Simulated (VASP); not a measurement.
Runs of VASP 6.6.1 on Al15CoN16 (a cell with a defect). The cell holds a defect, 32 atoms: a = 6.220 Å, b = 6.220 Å, c = 9.960 Å, α = 90.00°, β = 90.00°, γ = 120.00°. 

```csv
task,spin,cell,mesh quality,gap on the mesh (eV),moment (μB),largest force (eV/Å)
single point,off,as given,coarse,none,-,(b)
relaxation of the atoms,"collinear, ferromagnetic start",atoms relaxed,coarse,none,4.00,0.03
single point,"collinear, ferromagnetic start",as given,coarse,none,2.00,(a)
single point,"collinear, ferromagnetic start",as given,not flagged,1.21,4.00,0.90
```

Alike in all rows: level PBEsol+U; potentials or basis VASP PAW PBE potentials, release 64 (Co, Al, N); Co d U = 4 eV; k mesh 3 × 3 × 2; cutoff (eV) 450; smearing gaussian 0.03 eV.

Q: Estimate the missing entries.

A: (a) 0.95; (b) 0.37.

Caveats: some runs use coarse meshes; the PAW data sets were made with another functional, which shifts forces and pressure a little; U without spin polarisation on a metal has little footing (some runs).

A k mesh can miss the band edges.

A gap of «none» marks a metal or a gap under the smearing width.

Not every run made on this cell is shown here.

Wall time of the runs with 32 atoms in the input: PBEsol+U single point (3 runs), 85 s to 5.6 min each; PBEsol+U relaxation, 10 min. They ran on 4 MPI ranks of Intel Xeon Platinum 8488C (Sapphire Rapids). The times give a sense of scale, and aren't a controlled comparison. The hosts were shared with other jobs, which can slow a run.
